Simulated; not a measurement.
FeS: do energies and stresses tell the same story?

Computed with DFT PBE, scalar-relativistic, plane waves, PAW.

Plane waves to 420 eV, a k mesh through Γ of 15×15×8 on the computed 4-atom cell and Gaussian smearing (0.10 eV); no spin polarisation.

Relaxed cell: P6_3/mmc, a = 3.330 Å, b = 3.330 Å, c = 5.090 Å, α = 90.00°, β = 90.00°, γ = 120.00°, 4 atoms in the primitive cell.

Energies at zero smearing and pressures from the stress tensor, at volumes with shape and atoms relaxed:
| V (Å³/atom) | E − E(first) (meV/atom) | P (GPa) |
| --- | --- | --- |
| 10.756 | 0.00 | 30.50 |
| 11.122 | -58.24 | 20.79 |
| 11.489 | -96.07 | 12.63 |
| 11.856 | -116.74 | 5.78 |
| 12.222 | -123.00 | 0.02 |
| 12.589 | -117.15 | -4.83 |
| 12.956 | -101.12 | -8.89 |
| 13.445 | -66.68 | -13.32 |

**Question.** Check P = −dE/dV between neighbouring volumes, and get the bulk modulus from the pressures alone.

**Answer.** With 1 eV/Å³ = 160.2 GPa:
| middle V (Å³/atom) | −ΔE/ΔV (GPa) | mean P (GPa) |
| --- | --- | --- |
| 10.939 | 25.449 | 25.644 |
| 11.306 | 16.527 | 16.711 |
| 11.672 | 9.033 | 9.207 |
| 12.039 | 2.737 | 2.900 |
| 12.406 | -2.557 | -2.404 |
| 12.772 | -7.006 | -6.860 |
| 13.200 | -11.284 | -11.109 |

The two differ by 0.20 GPa at most. The mean of two end pressures misses the average over a step by about ΔV² P″/12, up to 0.14 GPa here; with that taken off 0.09 GPa remains. The stress is the derivative of the free energy, not of the energy at zero smearing, and with free energies 0.01 GPa remains. Around V = 12.222 Å³/atom, the two neighbours give B = −V ΔP/ΔV = 12.222 × 10.61 / 0.733 = 176.8 GPa, against B0 = 176.2 GPa from the Birch–Murnaghan fit of the energies.

Spin polarisation was left out, and a magnetic state may lie lower.

A ferromagnetic start lost its moments in a first run, so spin was left out; other magnetic orders weren't tried.

Cost: 9 runs of about 4.2 core-minutes in all, on Arm Neoverse V2 (shared hosts).